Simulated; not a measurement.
LiPd, DFT, LDA, all-electron PAW with datasets made for the crystal, scalar-relativistic, run on 1 thread of Arm Neoverse N1 on a shared host.

The cell comes from COD entry 1538004, which wasn't checked; take it as a given geometry. The listed cell was then made from it by scaling, straining or moving an atom.

Command: `dft run input.yaml --threads 1 --pin off --max-ram 3072MiB --backend cpu --events-out ev --progress --plain --runs-dir out`

```yaml
crystal:
  lattice:
    - [2.9456437016, 0.0, 0.0]
    - [0.0, 2.9456437016, 0.0]
    - [0.0, 0.0, 2.9456437016]
  atoms:
    - { symbol: Li, position: [0.0, 0.0, 0.0] }
    - { symbol: Pd, position: [0.5, 0.5, 0.5] }
kpoints:
  mp_grid: { grid: [12, 12, 12] }
scf:
  occupations: { method: fermi_dirac, width: 0.03 }
hamiltonian:
  xc: lda
  pseudopotentials: { kind: all_electron, datasets: crystal }
output:
  forces: true
  stress: true
  eigenvalues: true
  efg: { contact_densities: true }
```

Question: How large is the problem that the program sets up?

Answer: 84 irreducible k-points, 251 plane waves at Γ, 15 bands.

Question: Estimate the wall time and the peak memory.

Answer: 11 s of wall time for 9 SCF iterations, with a peak of 0.43 GiB. Times on shared machines scatter by tens of per cent.

Question: And the same cell and mesh by PAW (frozen-core files), asked for forces, stress, eigenvalues, efg, write_density, write_potential, elf, on the same hardware?

Answer: 4.9 s, peak memory 0.33 GiB.
